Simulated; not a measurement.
# Response of YCu to small distortions

```yaml
crystal:
  lattice:
    - [3.45812, 0.00000, 0.00000]
    - [0.00000, 3.45812, 0.00000]
    - [0.00000, 0.00000, 3.45812]
  atoms:
    - { symbol: Y, position: [0.00000, 0.00000, 0.00000] }
    - { symbol: Cu, position: [0.50000, 0.50000, 0.50000] }
```

Atom numbers follow the list: Y1, Cu2.

Structure from Materials Project entry mp-712 (possibly hypothetical), not relaxed further.

The calculation used an electronic-structure code, DFT, r2SCAN, all-electron LAPW, scalar-relativistic.

The runs use a Γ-centred 11×11×11 k mesh, Fermi–Dirac smearing of 0.03 eV, basis error target 1 meV/atom, no spin polarisation.

The unchanged cell is at 0.23 GPa, so energy changes include a term −P ΔV where the volume moves.

In a metal, stresses and small energies carry noise from the k mesh.

x, y and z are the Cartesian axes of the cell as listed; fractional coordinates follow a strain, and an engineering shear is twice the off-diagonal strain component.

**Question.** One change gave: energy change +4 meV/atom; stress change (xx, yy, zz, yz, xz, xy) -2.29, -2.29, -1.80, 0.00, 0.00, 0.00 GPa, compression positive. Which change was it?
A. atom 1 (Y) moved by (0.0000, 0.0000, 0.2000) Å
B. x and y strained by +1.5 %, z held
C. xy engineering shear strain of -3 %

**Answer.** B. For xy engineering shear strain of -3 %: energy change +2 meV/atom; stress change (xx, yy, zz, yz, xz, xy) 0.05, 0.05, 0.07, 0.00, 0.00, 1.10 GPa, compression positive. For atom 1 (Y) moved by (0.0000, 0.0000, 0.2000) Å: energy change +30 meV/atom; stress change (xx, yy, zz, yz, xz, xy) 0.83, 0.83, 0.61, 0.00, 0.00, 0.00 GPa, compression positive; change of the force on Y1 (0.000, 0.000, -0.593) eV/Å.

**Question.** What force constant does this one finite step give for Y1 along its displacement (all its periodic images move with it)?

**Answer.** k = −ΔF·u/|u|² = 2.96 eV/Å², so the force pulls the atom back.

Run times: 4 timed runs behind this (inputs of 2 atoms) took 19 to 68 s of wall time each, on one thread of Arm Neoverse V1 (where recorded). Launch command of the longest: `dft run input.yaml --threads 1 --pin off --max-ram 2048MiB --backend cpu --events-out ev --progress --plain --runs-dir out`. Some hosts were shared with other jobs. The program was a development build.
